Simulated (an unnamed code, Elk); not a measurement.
**AgI at several volumes, all electrons**

```xyz
4
Lattice="4.5800 0.0000 0.0000 0.0000 4.5800 0.0000 0.0000 0.0000 6.0000" Properties=species:S:1:pos:R:3 pbc="T T T"
Ag    0.0000    0.0000    0.0000
Ag    2.2900    2.2900    0.0000
I     2.2900    0.0000    1.8000
I     0.0000    2.2900    4.2000
```

Atom numbers follow the list: Ag1, Ag2, I3, I4.

The cell is COD entry 1509387, as deposited and not checked against the literature; nothing was relaxed.

Spin–orbit coupling is left out, though it moves levels of the heavy atoms by tenths of an eV or more.

The calculation used DFT, PBE, all-electron APW+lo, Dirac cores, scalar-relativistic bands in Elk 11.2.3 with local patches.

Settings: a Γ-centred 5×5×4 k mesh, Fermi–Dirac smearing of 0.0136 eV, R·Kmax = 8 on the mean sphere radius, lmax = 10, no spin polarisation; the unnamed code's LAPW agrees with Elk's plain run of this crystal within 0.15 eV in the gap (where the two part, Elk's levels and gaps are left out).

Sphere radii are held at Ag 2.54, I 2.54 bohr in all runs.

```
             run  gap on the k mesh (eV)  sphere charge Ag1 (e)  sphere charge I3 (e)
V/V(cell) = 0.94                    1.27                 45.782                50.758
V/V(cell) = 0.96                    1.28                 45.764                50.748
V/V(cell) = 0.98                    1.28                 45.748                50.740
V/V(cell) = 0.99                    1.29                 45.740                50.736
   V/V(cell) = 1                    1.29                 45.733                50.732
V/V(cell) = 1.01                    1.29                 45.726                50.728
V/V(cell) = 1.02                    1.30                 45.719                50.725
V/V(cell) = 1.04                    1.30                 45.706                50.718
V/V(cell) = 1.06                    1.31                 45.694                50.712
```

Wall times with 4 atoms in the input: unnamed code, 39 s, on one thread of Intel Xeon 6975P-C (Granite Rapids) or Intel Xeon Platinum 8488C (Sapphire Rapids), where recorded. The times give a sense of scale. The unnamed code was a development build.
